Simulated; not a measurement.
## How much do the gradients of Cs₃TlO₃ depend on the method?

Cell: a computed structure from the Materials Project (it need not be an observed phase), atoms as given.

Space group C2/m (No. 12); a = 8.0582, b = 12.4588, c = 7.4296 Å, β = 102.02°.

| site | Wyckoff | site symmetry | x | y | z |
| --- | --- | --- | --- | --- | --- |
| Cs1 | 4i | m | 0.6340 | 0.0000 | 0.8437 |
| Cs2 | 4g | 2 | 0.5000 | 0.3038 | 0.0000 |
| Cs4 | 4h | 2 | 0.5000 | 0.2437 | 0.5000 |
| Tl | 4i | m | 0.8199 | 0.0000 | 0.3482 |
| O9 | 4i | m | 0.9030 | 0.0000 | 0.6552 |
| O10 | 8j | 1 | 0.6974 | 0.8576 | 0.2264 |

One atom of each set is listed; the run and its k-mesh use a cell of 14 atoms with edges of 7.42, 7.42, 7.43 Å.

First run. Method: Kohn–Sham DFT, PBE, plane waves and PAW, scalar-relativistic, 420 eV cutoff, Γ-centred 3×3×3 k-points, Fermi–Dirac smearing 0.02 eV.

```tsv
site	V_zz (10²¹ V/m²)	η
Cs1	-12.82	0.18
Cs2	1.09	0.46
Cs4	-6.43	0.48
Tl	30.0	0.18
O9	-7.37	0.88
O10	11.45	0.09
```

Second run. The same atoms and settings, except that spin–orbit coupling is included (fully relativistic PAW files).

**Question.** Given the first result, estimate the second.

**Answer.** 

```
site    V_zz     η  change of V_zz
 Cs1  -12.77  0.19           +0.05
 Cs2    1.11  0.46           +0.02
 Cs4   -6.38  0.45           +0.05
  Tl    29.6  0.20           -0.45
  O9   -7.58  0.86           -0.21
 O10   11.66  0.09           +0.21
```

The largest change of V_zz is on Tl, from 30.0 to 29.6. In per cent, |V_zz| changes by -1 to +1 on Cs, -1 on Tl, +2 to +3 on O (all sites that start above 0.5).

For the first run: The largest force is 0.3 eV/Å, so the atoms aren't at the calculated equilibrium and relaxing them would move these values.

Time and hardware: of two timed runs behind this (inputs of 14 atoms), the shorter took 33 s of wall time and the longer 5.6 min, on one thread of Arm Neoverse V1. Launch command: `dft run input.yaml --threads 1 --pin off --max-ram 2560MiB --backend cpu --events-out ev --progress --plain --runs-dir out`. The hosts were shared, and the program was a development build.
